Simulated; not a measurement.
Runs of the program on P2W. The structure is monoclinic, space group C2/m (No. 12). The conventional cell has a = 8.500 Å, b = 3.168 Å, c = 7.466 Å, α = 90.00°, β = 119.37°, γ = 90.00°. W (site symmetry m) has 8 P at 2.46 to 2.64 Å as nearest neighbours. Around P (site symmetry m) lie 5 W at 2.49 to 2.64 Å and 3 P at 2.76 to 2.78 Å. Around P (site symmetry m) lie 1 P at 2.19 Å and 3 W at 2.46 to 2.48 Å.

```tsv
task	level	U	cell	cutoff (eV)	hubbard projectors	double counting	points for each segment of the path	gap on the mesh (eV)	pressure (GPa)	relaxed volume (Å³/atom)	largest force (eV/Å)
relaxation of cell and atoms	PBEsol+U	W d U = 2 eV	relaxed	420	ortho-atomic (the default)	fll (the default)	-	none	0.0	14.40	-
band structure	LDA	-	as given	420	-	-	14	none	-5.6	-	0.18
relaxation of cell and atoms	PBEsol+U	W d U = 6 eV	relaxed	420	ortho-atomic (the default)	fll (the default)	-	none	0.0	14.40	0.01
band structure	PBEsol	-	as given	420	-	-	14	none	(b)	-	0.16
relaxation of cell and atoms	r2SCAN	-	relaxed	500	-	-	-	none	0.0	(a)	-
relaxation of cell and atoms	PBEsol+U	W d U = 8 eV	relaxed	420	ortho-atomic (the default)	fll (the default)	-	none	0.0	14.46	-
band structure	r2SCAN	-	as given	500	-	-	14	none	1.0	-	0.27
```

Alike in all rows: potentials or basis built-in PAW; no spin polarisation; k mesh 9 × 9 × 4; smearing fermi-dirac 0.05 eV.

Task: Estimate the missing entries.

Result: (a) 14.71; (b) -2.5.

Caveats: the PAW data sets come from PBE, with cores solved anew for the run's functional, which leaves a small shift of forces and pressure; the plane-wave basis is chosen anew once the cell has moved, so the energies of steps on either side of that aren't comparable (some runs); U without spin polarisation on a metal has little footing (some runs); the U is typed as a test and isn't derived for this compound (some runs).

A k mesh can miss the band edges, and the runs leave out spin-orbit coupling on W.

A gap of «none» marks a metal or a gap under the smearing width.

Not every run made on this cell is shown here.

Wall time of the runs with 6 atoms in the input: LDA band structure, 12 s; PBEsol band structure, 16 s; r2SCAN band structure, 21 s; PBEsol+U cell relaxation (3 runs), 48 to 54 s each; r2SCAN cell relaxation, 96 s. They ran on 2 threads of various Arm Neoverse and Intel Xeon processors. Launch command: `dft run input.yaml --threads 2 --pin off --max-ram 5632MiB --backend cpu --events-out ev --progress --plain --runs-dir out`. This isn't a like-for-like benchmark. The hosts were shared with other jobs. The program was a development build.
